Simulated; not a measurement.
# AlPO₄ — field gradients at the nuclei

The cell is a computed structure from the Materials Project (it need not be an observed phase), taken as it stands.

```xyz
18
Lattice="4.9422 0.0000 0.0000 -2.4711 4.2801 0.0000 0.0000 0.0000 10.9555" Properties=species:S:1:pos:R:3 pbc="T T T"
Al    2.3012    0.0000    3.6518
Al   -1.1506    1.9929    7.3037
Al    1.3205    2.2872    0.0000
P     2.3016    0.0000    9.1296
P    -1.1508    1.9933    1.8259
P     1.3203    2.2868    5.4778
O     0.2546    1.7765    1.2798
O     0.8053    3.6124    4.9317
O    -1.0600    3.1714    8.5835
O     2.7257    2.5036    6.0239
O     3.2765    0.6677    2.3720
O     1.4112    1.1087    9.6757
O     1.3319    1.2568    4.3526
O     3.1878    0.5250    8.0044
O     2.8936    2.4982    0.7007
O    -1.1392    3.0233    2.9511
O     0.7167    3.7551   10.2548
O     0.4225    1.7819    6.6029
```

Atoms are numbered from 1 in the order listed; like atoms form one site, named after its first atom.

Computed with an electronic-structure code: DFT, PBE, plane waves and PAW, scalar-relativistic, 420 eV cutoff, Γ-centred 5×5×2 k-points, Fermi–Dirac smearing 0.02 eV.

Conventions: |V_zz| ≥ |V_yy| ≥ |V_xx|, η = (V_xx − V_yy)/V_zz, C_Q = eQV_zz/h. Directions are in the Cartesian axes of the cell vectors above, for the atom listed; none is given where the gradient is under 0.02 or η is above 0.95.

```json
{"site": "Al", "first atom": "1", "first shell": "4 O at 1.73–1.74 Å", "V_zz (10²¹ V/m²)": "1.12", "η": "0.39", "direction of V_zz (x, y, z)": "1.00 0.00 0.00"}
{"site": "P", "first atom": "4", "first shell": "4 O at 1.52–1.53 Å", "V_zz (10²¹ V/m²)": "0.56", "η": "0.82", "direction of V_zz (x, y, z)": "1.00 0.00 0.00"}
{"site": "O7", "first atom": "7", "first shell": "1 P at 1.52 Å, 1 Al at 1.74 Å, angle 142°", "V_zz (10²¹ V/m²)": "10.26", "η": "0.13", "direction of V_zz (x, y, z)": "0.88 -0.05 -0.47"}
{"site": "O13", "first atom": "13", "first shell": "1 P at 1.53 Å, 1 Al at 1.73 Å, angle 142°", "V_zz (10²¹ V/m²)": "10.32", "η": "0.17", "direction of V_zz (x, y, z)": "-0.14 0.72 0.68"}
```

At O7 and O13 V_zz points along the shorter of its two bonds, to P (within 9°) in each case.

At this cell the PBE pressure is 7 GPa, so with PBE the cell would grow if it were relaxed. The entry's cell may itself be off. The largest force is 0.6 eV/Å, so the atoms aren't at the calculated equilibrium and relaxing them would move these values.

Cost: a run of the calculation behind this (18 atoms in its input) needed 21 s on one thread of Arm Neoverse V2. Command: `dft run input.yaml --threads 1 --pin off --max-ram 2560MiB --backend cpu --events-out ev --progress --plain --runs-dir out`. The host was shared with other jobs. The program was a development build.
